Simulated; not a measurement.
# InGaN2: a relaxation

The task: find the equilibrium cell of InGaN2.

Method: DFT PBEsol, scalar-relativistic, plane waves, PAW.

### Step 1. The starting structure

Symmetry: P3m1, No. 156, trigonal system. Conventional cell: a = 3.399 Å, b = 3.399 Å, c = 5.552 Å, α = 90.00°, β = 90.00°, γ = 120.00°. In (site symmetry 3m) is surrounded by 4 N at 2.13 to 2.20 Å. Around Ga (site symmetry 3m) lie 4 N at 1.94 to 2.05 Å. Around N (site symmetry 3m) lie 1 Ga at 1.94 Å and 3 In at 2.13 Å. N (site symmetry 3m) has 3 Ga at 2.05 Å and 1 In at 2.20 Å as nearest neighbours.

As a file:

```
In Ga N
1.0
     3.39929    0.00000    0.00000
    -1.69964    2.94387    0.00000
     0.00000    0.00000    5.55161
In Ga N
1 1 2
Direct
  0.00000 0.00000 0.99840
  0.66667 0.33333 0.49536
  0.66667 0.33333 0.14562
  0.00000 0.00000 0.60222
```

Source of the structure: the Materials Project (structure only).

### Step 2. Probe: one point at the start

input.yaml

```yaml
crystal:
  lattice:
    - [3.3992882054, 0.0, 0.0]
    - [-1.6996441027, 2.9438699407, 0.0]
    - [0.0, 0.0, 5.551613]
  atoms:
    - { symbol: In, position: [0.0, 0.0, 0.998402] }
    - { symbol: Ga, position: [0.66666667, 0.33333333, 0.495356] }
    - { symbol: "N", position: [0.66666667, 0.33333333, 0.145617] }
    - { symbol: "N", position: [0.0, 0.0, 0.602224] }
basis:
  ecutwfc: 420
kpoints:
  mp_grid: { grid: [6, 6, 4] }
hamiltonian:
  xc: pbesol
scf:
  occupations: { method: gaussian, width: 0.1 }
output:
  forces: true
  stress: true
  eigenvalues: true
```

Launch:

```console
dft run input.yaml --threads 1 --pin off --max-ram 2560MiB --backend cpu --events-out ev --progress --plain --runs-dir out
```

Output, shortened:

```text
[...]
SCF converged after 7 iterations
Free energy (F): -10026.381261 eV
[...]
E sigma→0 (E₀):  -10026.381022 eV
Entropy (-TS):   -0.000480 eV (-0.120 meV/atom)
Fermi energy:    9.197972 eV
[...]
--- Forces (eV/Å), atoms counted from 1 ---
  atom   1  In     0.00000000     0.00000000     0.00406615
  atom   2  Ga     0.00000000    -0.00000000     0.01430509
  atom   3  N      0.00000000     0.00000000    -0.06497899
  atom   4  N      0.00000000     0.00000000     0.04666114
[...]
--- Stress (GPa, compression-positive) ---
       -5.329616       0.000000      -0.000000
        0.000000      -5.329616       0.000000
       -0.000000       0.000000      -4.982942
  P = ⅓ Tr σ = -5.2141 GPa (-52.141 kbar)
--- Band table (eV; the first three rows and the last of 24) ---
  k-point 0: bands = ["-5.9875", "-5.7277", "-4.5726", "-4.5726", "-4.4873", "-4.4291", "-4.4291", "-4.2118", "-4.2118", "-3.8434", "-3.8434", "-2.5491", "2.6628", "7.9400", "7.9400", "8.7980", "9.0916", "9.0916", "9.2756", "12.1824", "16.3957", "17.9213"]
[...]
```

It took 3 s on 1 thread of Intel Xeon 6975P-C (Granite Rapids), shared host; peak memory 0.37 GiB.

Read-out: pressure -5.2 GPa, largest force 0.06 eV/Å, gap on this mesh 0.18 eV. The gap decides the next run's mesh: 12×12×6 points and a smearing of 0.01 eV.

### Step 3. Full relaxation

input.yaml: that of step 2 with these lines changed.

```diff
@@ -13,3 +13,3 @@
 kpoints:
-  mp_grid: { grid: [6, 6, 4] }
+  mp_grid: { grid: [12, 12, 6] }
 hamiltonian:
@@ -17,3 +17,3 @@
 scf:
-  occupations: { method: gaussian, width: 0.1 }
+  occupations: { method: gaussian, width: 0.01 }
 output:
@@ -22 +22,10 @@
   eigenvalues: true
+  write_density: true
+  write_potential: true
+  elf: true
+  volumetric_format: npy
+relax:
+  adjacent_minimum: "off"
+  f_tol: 0.005
+  max_steps: 80
+  cell: { stress_tol: 0.05 }
```

Launch:

```console
dft run input.yaml --threads 1 --pin off --max-ram 2560MiB --backend cpu --events-out ev --progress --plain --runs-dir out
```

Output:

```text
Warning: RAYON_NUM_THREADS=1 ignored (pool sized by the plan → 1); use --threads N
Engine: dft, x86_64-unknown-linux-gnu
Pseudopotentials: kind: paw
Pseudopotential: In, paw, valence charge 13, recommended cutoff 420 eV (normal), In.paw
Pseudopotential: Ga, paw, valence charge 13, recommended cutoff 420 eV (normal), Ga.paw
Pseudopotential: N, paw, valence charge 5, recommended cutoff 420 eV (normal), N.paw
Functional definition: PBEsol
  exchange = pbesol_x
  correlation = pbesol_c
Crystal: 4 atoms, lattice volume = 55.555 Å³
Basis set: ecut = 420 eV, 1099 PW (Γ), exchange–correlation on 48×48×80 points (8 copies of the dense FFT grid, shifted against one another)
Bands: 22, of which v1, the nominal top of the filled ones, is band 18 counted from 1 (17 counted from 0)
Symmetry: 6 space group operations
Space group: P3m1 (ITA 156), of the structure as read, at distance tolerance 3.8e-5 Å
k-points: 100 of 864 (time reversal used)
Non-local potential: In, projectors of the file, l = 0: 2, l = 1: 2, l = 2: 2, l = 3: 2
Non-local potential: Ga, projectors of the file, l = 0: 2, l = 1: 2, l = 2: 3, l = 3: 1
Non-local potential: N, projectors of the file, l = 0: 2, l = 1: 2, l = 2: 1
PAW form: soft (Blöchl's): semilocal exchange-correlation on the pseudo side does not see the compensation charge
PAW frozen core: In, regenerated for the run's functional, and the local potential with it (the file was generated under x = pbe(κ = 0.804, μ = 0.2195149727645171), c = pbe(β = 0.06672455060314922))
PAW frozen core: Ga, regenerated for the run's functional, and the local potential with it (the file was generated under x = pbe(κ = 0.804, μ = 0.2195149727645171), c = pbe(β = 0.06672455060314922))
PAW frozen core: N, regenerated for the run's functional, and the local potential with it (the file was generated under x = pbe(κ = 0.804, μ = 0.2195149727645171), c = pbe(β = 0.06672455060314922))
PAW one-centre angular grid: In, 590 points (default); XC on 64 Gauss nodes
PAW one-centre angular grid: Ga, 590 points (default); XC on 64 Gauss nodes
PAW one-centre angular grid: N, 110 points (default); XC on 64 Gauss nodes
Initial density: superposition of atomic densities (neutral atoms: chi_scale 0, normalization atom), corrected by the library's trained network
Initial wavefunctions: pseudopotential atomic-orbital guess
Functional: x = pbesol(κ = 0.804, μ = 0.12345679012345678), c = pbesol(β = 0.046)
SCF iter   1: F=—  HF=-10026.418460 eV  |F-HF|=—  |Δ(HF+E_count)|=         —  Δρ=1.37e-2  dr2=1.13e-1  ethr=1.77e-3  ⟨swp⟩=5.8  Hψ=9644  notcnv=0
preconditioner: auto → Resta (q_TF=auto, 2.538 Å⁻¹)  ε∞=4.8  [insulator: Δε(μ)=0.082 eV  Ē_g=15.255 eV  σ=0.010 eV  W_gap=1.00  n_scr=22 (ndim 8)  ℏωp=29.9 eV  f_vac=0.013  D(μ)=0.00/eV (n_scr^D=0)  ε∞_Penn≈4.8]
SCF iter   2: F=—  HF=-10026.389249 eV  |F-HF|=—  |Δ(HF+E_count)|=   2.92e-2  Δρ=2.30e-3  dr2=2.17e-3  ethr=3.14e-4  ⟨swp⟩=2.0  Hψ=3716  notcnv=0
SCF iter   3: F=—  HF=-10026.388897 eV  |F-HF|=—  |Δ(HF+E_count)|=   3.52e-4  Δρ=1.06e-3  dr2=5.77e-4  ethr=6.04e-6  ⟨swp⟩=2.0  Hψ=3640  notcnv=0
SCF iter   4: F=—  HF=-10026.388872 eV  |F-HF|=—  |Δ(HF+E_count)|=   2.52e-5  Δρ=4.52e-4  dr2=1.33e-4  ethr=1.60e-6  ⟨swp⟩=2.8  Hψ=4220  notcnv=0
SCF iter   5: F=—  HF=-10026.388862 eV  |F-HF|=—  |Δ(HF+E_count)|=   1.00e-5  Δρ=1.62e-4  dr2=1.51e-5  ethr=3.70e-7  ⟨swp⟩=2.0  Hψ=3799  notcnv=0
SCF iter   6: F=—  HF=-10026.388866 eV  |F-HF|=—  |Δ(HF+E_count)|=   4.57e-6  Δρ=4.81e-5  dr2=1.22e-6  ethr=4.20e-8  ⟨swp⟩=3.0  Hψ=4119  notcnv=0
SCF iter   7: F=-10026.388867 eV  HF=-10026.388867 eV  |F-HF|=2.01e-8  |Δ(HF+E_count)|=   9.25e-7  Δρ=6.57e-6  dr2=2.99e-8  ethr=2.78e-10  ⟨swp⟩=6.7  Hψ=14683  notcnv=0
SCF 1 converged in 7 iterations: F = -10026.388867 eV  dr2 = 2.99e-8
relax step   1: F+E_penalty+E_count = -10026.38886738 eV  Δ(F+E_penalty+E_count) = +0.000e0 eV  max|allowed force component| = 6.545e-2 eV/Å  Δτ_max = 0.0000 Å  P = -5.183 GPa  Ω = 55.555 Å³  (7 SCF iters, dr2 threshold 1.00e-7 eV, accepted)
Crystal: 4 atoms, lattice volume = 53.863 Å³
Basis set: ecut = 420 eV, 1087 PW (Γ), exchange–correlation on 48×48×80 points (8 copies of the dense FFT grid, shifted against one another)
Initial density: handed on by an earlier stage of this run
Initial wavefunctions: those handed on with the density
iter 1 solved again at ethr=4.81e-5 eV; its pass at ethr=3.10e-3 eV (dr2=1.73e-2 eV) is discarded
SCF iter   1: F=—  HF=-10026.428895 eV  |F-HF|=—  |Δ(HF+E_count)|=         —  Δρ=5.19e-3  dr2=1.71e-2  ethr=4.81e-5  ⟨swp⟩=1.9  Hψ=12455  notcnv=0
preconditioner: auto → Resta (q_TF=auto, 2.551 Å⁻¹)  ε∞=4.8  [insulator: Δε(μ)=0.354 eV  Ē_g=15.472 eV  σ=0.010 eV  W_gap=1.00  n_scr=22 (ndim 8)  ℏωp=30.4 eV  f_vac=0.005  D(μ)=0.00/eV (n_scr^D=0)  ε∞_Penn≈4.8]
SCF iter   2: F=—  HF=-10026.425121 eV  |F-HF|=—  |Δ(HF+E_count)|=   3.77e-3  Δρ=1.95e-3  dr2=2.91e-3  ethr=4.76e-5  ⟨swp⟩=2.0  Hψ=2980  notcnv=0
SCF iter   3: F=—  HF=-10026.424488 eV  |F-HF|=—  |Δ(HF+E_count)|=   6.33e-4  Δρ=4.55e-4  dr2=1.05e-4  ethr=8.08e-6  ⟨swp⟩=2.0  Hψ=3187  notcnv=0
SCF iter   4: F=—  HF=-10026.424512 eV  |F-HF|=—  |Δ(HF+E_count)|=   2.44e-5  Δρ=2.37e-4  dr2=1.96e-5  ethr=2.92e-7  ⟨swp⟩=2.3  Hψ=3933  notcnv=0
SCF iter   5: F=—  HF=-10026.424494 eV  |F-HF|=—  |Δ(HF+E_count)|=   1.87e-5  Δρ=5.90e-5  dr2=1.89e-6  ethr=5.45e-8  ⟨swp⟩=2.0  Hψ=3957  notcnv=0
SCF iter   6: F=-10026.424495 eV  HF=-10026.424495 eV  |F-HF|=4.96e-9  |Δ(HF+E_count)|=   1.12e-6  Δρ=1.12e-5  dr2=9.33e-8  ethr=1.11e-9  ⟨swp⟩=10.0  Hψ=17469  notcnv=0
SCF 2 converged in 6 iterations: F = -10026.424495 eV  dr2 = 9.33e-8
  Residual-converged pass: ⟨swp⟩=1.1  Hψ=2605  notcnv=0  max |occ|·‖R‖ = 7.1e-9 eV (tolerance 1.0e-8 eV)  dr2=9.33e-8  dr2_onsite=1.39e-8  max |Δocc| = 4.9e-108
relax step   2: F+E_penalty+E_count = -10026.42449486 eV  Δ(F+E_penalty+E_count) = -3.563e-2 eV  max|allowed force component| = 1.368e-1 eV/Å  Δτ_max = 0.0086 Å  P = -0.669 GPa  Ω = 53.863 Å³  energy of the carried Pulay correction = +4.496e-3 eV  (6 SCF iters, dr2 threshold 4.00e-7 eV, accepted)
Crystal: 4 atoms, lattice volume = 53.602 Å³
iter 1 solved again at ethr=1.00e-6 eV; its pass at ethr=3.10e-3 eV (dr2=3.60e-4 eV) is discarded
SCF iter   1: F=—  HF=-10026.426908 eV  |F-HF|=—  |Δ(HF+E_count)|=         —  Δρ=8.33e-4  dr2=3.87e-4  ethr=1.00e-6  ⟨swp⟩=2.0  Hψ=12324  notcnv=0
preconditioner: auto → Resta (q_TF=auto, 2.553 Å⁻¹)  ε∞=4.9  [insulator: Δε(μ)=0.315 eV  Ē_g=15.493 eV  σ=0.010 eV  W_gap=1.00  n_scr=22 (ndim 8)  ℏωp=30.4 eV  f_vac=0.007  D(μ)=0.00/eV (n_scr^D=0)  ε∞_Penn≈4.9]
SCF iter   2: F=—  HF=-10026.426835 eV  |F-HF|=—  |Δ(HF+E_count)|=   7.37e-5  Δρ=3.68e-4  dr2=7.57e-5  ethr=1.00e-6  ⟨swp⟩=2.0  Hψ=2535  notcnv=0
SCF iter   3: F=—  HF=-10026.426821 eV  |F-HF|=—  |Δ(HF+E_count)|=   1.34e-5  Δρ=8.85e-5  dr2=3.81e-6  ethr=2.10e-7  ⟨swp⟩=2.3  Hψ=3148  notcnv=0
SCF iter   4: F=—  HF=-10026.426820 eV  |F-HF|=—  |Δ(HF+E_count)|=   6.78e-7  Δρ=4.32e-5  dr2=9.69e-7  ethr=1.06e-8  ⟨swp⟩=2.0  Hψ=3659  notcnv=0
iter 5 did not close the SCF: its close was put off for the readings that it lacked (scf_convergence_deferred on its scf_iter line)
SCF iter   5: F=-10026.426820 eV  HF=-10026.426820 eV  |F-HF|=6.75e-9  |Δ(HF+E_count)|=   1.57e-7  Δρ=1.31e-5  dr2=1.32e-7  ethr=2.69e-9  ⟨swp⟩=2.0  Hψ=3613  notcnv=0
SCF iter   6: F=-10026.426820 eV  HF=-10026.426820 eV  |F-HF|=5.38e-9  |Δ(HF+E_count)|=   3.45e-8  Δρ=3.08e-6  dr2=4.04e-9  ethr=3.65e-10  ⟨swp⟩=6.0  Hψ=14534  notcnv=0
SCF 3 converged in 6 iterations: F = -10026.426820 eV  dr2 = 4.04e-9
relax step   3: F+E_penalty+E_count = -10026.42682032 eV  Δ(F+E_penalty+E_count) = -2.325e-3 eV  max|allowed force component| = 1.619e-2 eV/Å  Δτ_max = 0.0073 Å  P = +0.006 GPa  Ω = 53.602 Å³  energy of the carried Pulay correction = +5.202e-3 eV  (6 SCF iters, dr2 threshold 4.00e-7 eV, accepted)
[... 12 lines left out ...]
relax step   4: F+E_penalty+E_count = -10026.42682530 eV  Δ(F+E_penalty+E_count) = -4.980e-6 eV  max|allowed force component| = 2.013e-3 eV/Å  Δτ_max = 0.0007 Å  P = -0.001 GPa  Ω = 53.604 Å³  energy of the carried Pulay correction = +5.197e-3 eV  (6 SCF iters, dr2 threshold 1.64e-8 eV, accepted)
[... 10 lines left out ...]
relax step   5: F+E_penalty+E_count = -10026.42231259 eV  Δ(F+E_penalty+E_count) = +4.513e-3 eV  max|allowed force component| = 1.672e-3 eV/Å  Δτ_max = 0.0000 Å  P = -0.110 GPa  Ω = 53.604 Å³  stress off target by 1.12e-1 GPa  SCF on the basis re-selected at this cell (its energy is not comparable with the rows above)  (6 SCF iters)
[... 13 lines left out ...]
relax step   6: F+E_penalty+E_count = -10026.42243290 eV  Δ(F+E_penalty+E_count) = -1.203e-4 eV  max|allowed force component| = 9.370e-4 eV/Å  Δτ_max = 0.0002 Å  P = +0.003 GPa  Ω = 53.565 Å³  energy of the carried Pulay correction = +1.070e-4 eV  (6 SCF iters, dr2 threshold 3.15e-8 eV, accepted)
iter 1 solved again at ethr=2.14e-8 eV; its pass at ethr=3.10e-3 eV (dr2=7.70e-6 eV) is discarded
SCF iter   1: F=—  HF=-10026.422344 eV  |F-HF|=—  |Δ(HF+E_count)|=         —  Δρ=3.55e-6  dr2=1.40e-9  ethr=2.14e-8  ⟨swp⟩=3.8  Hψ=16504  notcnv=0
preconditioner: auto → Resta (q_TF=auto, 2.553 Å⁻¹)  ε∞=4.9  [insulator: Δε(μ)=0.309 eV  Ē_g=15.497 eV  σ=0.010 eV  W_gap=1.00  n_scr=22 (ndim 8)  ℏωp=30.4 eV  f_vac=0.007  D(μ)=0.00/eV (n_scr^D=0)  ε∞_Penn≈4.9]
SCF iter   2: F=—  HF=-10026.422346 eV  |F-HF|=—  |Δ(HF+E_count)|=   1.83e-6  Δρ=1.76e-6  dr2=2.38e-10  ethr=3.89e-12  ⟨swp⟩=3.0  Hψ=4594  notcnv=0
iter 3 did not close the SCF: its close was put off for the readings that it lacked (scf_convergence_deferred on its scf_iter line)
SCF iter   3: F=-10026.422346 eV  HF=-10026.422346 eV  |F-HF|=3.64e-11  |Δ(HF+E_count)|=  4.75e-10  Δρ=5.30e-7  dr2=2.38e-11  ethr=1.00e-12  ⟨swp⟩=2.2  Hψ=4017  notcnv=0
iter 4 did not close the SCF: its close was put off for the readings that it lacked (scf_convergence_deferred on its scf_iter line)
SCF iter   4: F=-10026.422346 eV  HF=-10026.422346 eV  |F-HF|=5.46e-12  |Δ(HF+E_count)|=  4.73e-11  Δρ=1.13e-7  dr2=3.94e-12  ethr=1.00e-12  ⟨swp⟩=1.0  Hψ=2200  notcnv=0
iter 5 did not close the SCF: its close was put off for the readings that it lacked (scf_convergence_deferred on its scf_iter line)
SCF iter   5: F=-10026.422346 eV  HF=-10026.422346 eV  |F-HF|=0.00e0  |Δ(HF+E_count)|=  3.64e-12  Δρ=3.07e-8  dr2=5.55e-13  ethr=1.00e-12  ⟨swp⟩=1.0  Hψ=2200  notcnv=0
iter 6 did not close the SCF: its close was put off for the readings that it lacked (scf_convergence_deferred on its scf_iter line)
SCF iter   6: F=-10026.422346 eV  HF=-10026.422346 eV  |F-HF|=0.00e0  |Δ(HF+E_count)|=    0.00e0  Δρ=1.21e-8  dr2=9.82e-14  ethr=1.00e-12  ⟨swp⟩=1.0  Hψ=2200  notcnv=0
SCF iter   7: F=-10026.422346 eV  HF=-10026.422346 eV  |F-HF|=0.00e0  |Δ(HF+E_count)|=    0.00e0  Δρ=2.09e-9  dr2=3.57e-15  ethr=1.00e-12  ⟨swp⟩=3.0  Hψ=8255  notcnv=0
SCF 7 converged in 7 iterations: F = -10026.422346 eV  dr2 = 3.57e-15
relax step   7: F+E_penalty+E_count = -10026.42234585 eV  Δ(F+E_penalty+E_count) = +8.706e-5 eV  max|allowed force component| = 9.409e-4 eV/Å  Δτ_max = 0.0000 Å  P = +0.002 GPa  Ω = 53.565 Å³  stress off target by 3.46e-3 GPa  SCF on the basis re-selected at this cell (its energy is not comparable with the rows above)  (7 SCF iters)
basis re-selected at this cell: Δ(F+E_penalty+E_count) = +8.706e-5 eV, ΔP = -0.001 GPa vs the last step (what re-selecting the basis moved, of the pressure what is left beyond the Pulay correction that the steps carried, after the strain that the cell walked since its last selection, with what the two solves' SCF thresholds leave and, on support functions, any second-order correction that the steps lacked; it is no measure of the basis error at this ecutwfc). This SCF's stress stands 3.46e-3 GPa from its target on what of the cell is left free (relax.cell.stress_tol is 5.00e-2 GPa) and its largest allowed force component is 9.41e-4 eV/Å (relax.f_tol is 5.00e-3 eV/Å): within both
SCF converged after 7 iterations
Free energy (F): -10026.422346 eV
Harris-Foulkes:  -10026.422346 eV  (|F-HF|=0.00e0)
Internal energy: -10026.422346 eV  (E = F + TS)
E sigma→0 (E₀):  -10026.422346 eV
Fermi energy:    9.814897 eV
--- Per-component energies (eV) ---
  E_band       = -10.547269
  E_kinetic    = 619.664259
  E_local      = -3248.579403  (includes V_loc(G=0)·N_el)
  E_nonlocal   = 891.980545
  E_hartree    = 1399.427998
  E_xc         = -399.269783
  E_vxc        = -308.115734  (∫ρ·V_xc dr)
  E_paw        = -6285.803873  (= ΣΔE_a)
  E_vpaw       = -764.353069  (= ΣTr[D̂ρ^β])
  E_aug_tail   = 0.000139  (compensation charges beyond the density's cutoff)
  E_ewald      = -3004.997306
  E_core_change = 1.155078  (= ΣΔE_core)
  E_smearing   = -0.000000  (= −TS)
  E_closure    = 0.000000  (closes the sum)
  Σ components = -10026.422346   (vs F -10026.422346, Δ=0.00e0)
--- Forces (eV/Å), atoms counted from 1 ---
  atom   1  In     0.00000000    -0.00000000    -0.00094094
  atom   2  Ga     0.00000000     0.00000000    -0.00049050
  atom   3  N      0.00000000     0.00000000     0.00079303
  atom   4  N      0.00000000    -0.00000000     0.00063841
  max |Σ_I F_I| component: 7.38e-9 eV/Å
--- Stress (GPa, compression-positive) ---
        0.003456      -0.000000      -0.000000
       -0.000000       0.003456       0.000000
       -0.000000       0.000000      -0.001366
  P = ⅓ Tr σ = 0.0018 GPa (0.018 kbar)
--- Band table (eV; the first three rows and the last of 100) ---
  k-point 0: bands = ["-5.7166", "-5.3666", "-4.0519", "-4.0519", "-3.9882", "-3.8894", "-3.8894", "-3.7063", "-3.7063", "-3.3004", "-3.3004", "-2.0228", "2.9735", "8.4283", "8.4283", "9.3297", "9.6601", "9.6601", "9.9695", "12.9373", "17.0862", "18.6709"]
  k-point 1: bands = ["-5.6763", "-5.3559", "-4.0521", "-4.0521", "-3.9457", "-3.8930", "-3.8930", "-3.7018", "-3.7018", "-3.3014", "-3.3014", "-2.2893", "3.4050", "8.3965", "8.4784", "8.4784", "9.6053", "9.6053", "10.8150", "12.9402", "16.8879", "18.6764"]
  k-point 2: bands = ["-5.5950", "-5.3305", "-4.0524", "-4.0524", "-3.9002", "-3.9002", "-3.7898", "-3.6929", "-3.6929", "-3.3035", "-3.3035", "-2.8461", "4.4452", "7.1354", "8.5955", "8.5955", "9.4767", "9.4767", "11.7477", "12.9150", "16.4268", "18.4757"]
  k-point 99: bands = ["-5.5194", "-5.1197", "-3.9684", "-3.9377", "-3.9355", "-3.8793", "-3.5869", "-3.4983", "-3.4099", "-3.3666", "-1.9838", "-1.1366", "3.5359", "4.2505", "5.5361", "6.0937", "7.8324", "8.3702", "14.9778", "15.0117", "15.4444", "16.6791"]
--- Relaxed structure (5 steps of the walk, 5 accepted, 2 SCFs on fresh bases) ---
  F+E_penalty+E_count = -10026.42234585 eV   max|allowed force component| = 9.409e-4 eV/Å   (the final SCF, on the basis selected at the relaxed cell)
  cell:  # Å, volume = 53.5651 Å³
    - [3.3535558111370958, -2.7451949554724607e-33, -1.2805204844195322e-17]
    - [-1.6767779055685479, 2.9042645254536543, 6.402602422097664e-18]
    - [-2.0913066908330652e-17, 9.340350024127083e-33, 5.499713116233784]
  atoms:
    - { symbol: In, position: [1.8155126900515994e-17, -1.8503717008154228e-17, 0.9971100050536459] }
    - { symbol: Ga, position: [0.6666666666666667, 0.33333333333333337, 0.49591636184492716] }
    - { symbol: N, position: [0.6666666666666667, 0.33333333333333337, 0.1460088808993279] }
    - { symbol: N, position: [1.8595384748058616e-17, -1.8503717008154228e-17, 0.6025637522020996] }
```

Run time: 78 s. Hardware: 1 thread of Intel Xeon 6975P-C (Granite Rapids), shared host; peak memory 0.47 GiB.

Relaxation path:

```csv
step,energy from step 1 (eV/cell),largest force component (eV/Å),pressure (GPa),volume (Å³)
1,0.0000,0.0655,-5.18,55.56
2,-0.0356,0.1368,-0.67,53.86
3,-0.0380,0.0162,0.01,53.60
4,-0.0380,0.0020,0.00,53.60
5,-0.0334,0.0017,-0.11,53.60
6,-0.0336,0.0009,0.00,53.57
7,-0.0335,0.0009,0.00,53.57
```

Step 1 is the start. Steps 5, 7 each repeat the geometry before them on a plane-wave basis chosen anew, so the energy can jump there without any move.

|  | before | after | change |
| --- | --- | --- | --- |
| a (Å) | 3.399 | 3.354 | -1.3 % |
| b (Å) | 3.399 | 3.354 | -1.3 % |
| c (Å) | 5.552 | 5.500 | -0.9 % |
| volume (Å³/atom) | 13.89 | 13.39 | -3.6 % |
| shortest distance (Å) | 1.942 | 1.924 | -0.9 % |
| space group (0.01 Å) | P3m1 | P3m1 | same |

The run keeps the 6 symmetry operations of the start, so it could not have lowered the symmetry.

Density in a lattice plane of the grid's cell (edges 3.35 and 5.50 Å, at 0.333 of the third edge), which holds Ga and N.

Ten even steps from '0' (0.06 e/Å³) to '9' (43.71 e/Å³):
```
00000000000000
00000000000000
00000000000000
00000000000000
00000000000000
00000000000000
00000000000000
00000000000000
00000000143100
00000000498200
00000000254100
00000000000000
00000000000000
00000000000000
00000000000000
00000000000000
00000000000000
00000000000000
00000000000000
00000000000000
```
Columns run along the first of these edges and rows up along the second, over one cell in 14 and 20 even steps from the bottom left corner. Atoms in the plane (fractional): Ga at (0.67, 0.50), N at (0.67, 0.15).

ELF in the same plane.

Ten even steps from '0' (0.02) to '9' (0.83):
```
22222123555432
12222111122111
11111100000001
11221100000001
23332211111111
45554321111123
56666422222223
56776422111123
46766321000012
35554221021012
23332221000012
11111122101121
10000122333322
10000246777754
31001479999986
41112589756897
42112699512798
31112489744897
22221369988985
22222246888763
```
Columns run along the first of these edges and rows up along the second, over one cell in 14 and 20 even steps from the bottom left corner. Atoms in the plane (fractional): Ga at (0.67, 0.50), N at (0.67, 0.15).

Both are smooth fields of the valence electrons: close to the nuclei they are not physical.

Outside the cores ELF peaks at 0.85 on the N–Ga line, 0.7 Å from N; 0.84 in the shell around N, 0.6 Å from N.

### Step 4. Results

| quantity | value |
| --- | --- |
| relaxed cell | a = 3.354 Å, b = 3.354 Å, c = 5.500 Å, α = 90.00°, β = 90.00°, γ = 120.00° |
| space group (0.01 Å) | P3m1 (No. 156) |
| volume | 13.39 Å³/atom |
| formation energy (elements from runs with the same settings, not shown) | -0.22 eV/atom |
| gap on the mesh | 0.31 eV |

In words: The relaxed volume is 3.6 % smaller than at the start.

These are semilocal Kohn-Sham gaps, which aren't the measured quantity. Such gaps usually fall short of the measured ones.
